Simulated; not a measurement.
Crystal: MnNiO3.

```xyz
10
Lattice="2.4550 1.4174 4.5270 -2.4550 1.4174 4.5270 0.0000 -2.8348 4.5270" Properties=species:S:1:pos:R:3 pbc="T T T"
Ni    0.0000    0.0000    8.7907
Ni    0.0000    0.0000    4.7903
Mn    0.0000    0.0000   11.4472
Mn    0.0000    0.0000    2.1338
O    -0.8149    1.5620    5.7227
O    -0.9452   -1.4868    5.7227
O     1.7602   -0.0752    5.7227
O     0.9452    1.4868    7.8583
O     0.8149   -1.5620    7.8583
O    -1.7602    0.0752    7.8583
```

The cell comes from a database or a generator and needn't be the stable form of this composition.

```yaml
Program: an electronic-structure code
Task: single point
Functional: PBEsol
Potentials_or_basis: built-in PAW
Cutoff: "420 eV (not typed: the program's choice for these potentials)"
k_mesh: 7 × 7 × 7
Occupations: fermi-dirac, width 0.05 eV
Spin: collinear spin, ferromagnetic start
Starting_moments: "[1.0, 1.0, 4.0, 4.0, 0.0, 0.0, 0.0, 0.0, 0.0, 0.0] μB"
```

On this cell: pressure -9.0 GPa; largest force 0.534 eV/Å; net moment 2.00 μB per cell; site moments Ni -1.33; Mn +2.25; O -0.08 μB; band gap on the k mesh 0.76 eV, indirect (least direct gap 0.76 eV).

The same run follows on a disturbed copy (atoms moved at random, drawn with an rms of 0.05 Å):

```
Ni Mn O
1.0
     2.45498    1.41738    4.52700
    -2.45498    1.41738    4.52700
     0.00000   -2.83476    4.52700
Ni Mn O
2 2 6
Direct
  0.63755 0.64492 0.65386
  0.35199 0.36194 0.34570
  0.85604 0.84930 0.83656
  0.15128 0.16453 0.15578
  0.43856 0.77320 0.05958
  0.06202 0.43851 0.75955
  0.76175 0.06449 0.43659
  0.93929 0.56201 0.22490
  0.56857 0.23724 0.93261
  0.22225 0.94806 0.56370
```

Q: What does the disturbed cell give?

A: The energy moves by +14.6 meV/atom; pressure -9.0 GPa; largest force 1.628 eV/Å; net moment 2.00 μB per cell; site moments Ni -1.33, -1.31; Mn +2.15, +2.26; O -0.10, -0.09, -0.08, -0.06, -0.05 μB; band gap on the k mesh 0.63 eV, indirect (least direct gap 0.64 eV).

Forces on the atoms (eV/Å):
```
Ni  -0.080  0.684  0.344
Ni   0.104 -0.149  0.308
Mn  -0.905 -0.774 -1.110
Mn   0.509  0.378 -1.138
O   -0.006  0.364 -0.062
O   -0.523 -0.291  0.361
O    0.492 -0.033  0.183
O    0.140 -0.108  0.738
O   -0.109 -0.830 -0.151
O    0.377  0.762  0.527
```

Stress tensor (GPa, compression positive):
```
-10.33  -0.54  -0.13
 -0.54  -8.48   0.77
 -0.13   0.77  -8.18
```

Caveats: odd divisions of the mesh miss points on the zone boundary, where band edges often lie, so the gap on the mesh can be too wide; only a ferromagnetic start was run, and an antiferromagnetic order may lie lower in energy; the PAW data sets come from PBE, with cores solved anew for the run's functional, which leaves a small shift of forces and pressure; the starting moments weren't kept.

A k mesh can miss the band edges.

Cost: of two timed runs behind this (PBEsol single point; inputs of 10 atoms), the shorter needed 21 s of wall time and the longer 1.7 min, on 4 threads of Intel Xeon Platinum 8488C (Sapphire Rapids). Launch command: `dft run input.yaml --threads 4 --pin off --max-ram 11264MiB --backend cpu --events-out ev --progress --plain --runs-dir out`. The hosts were shared, so the times are rough. The program was a development build.
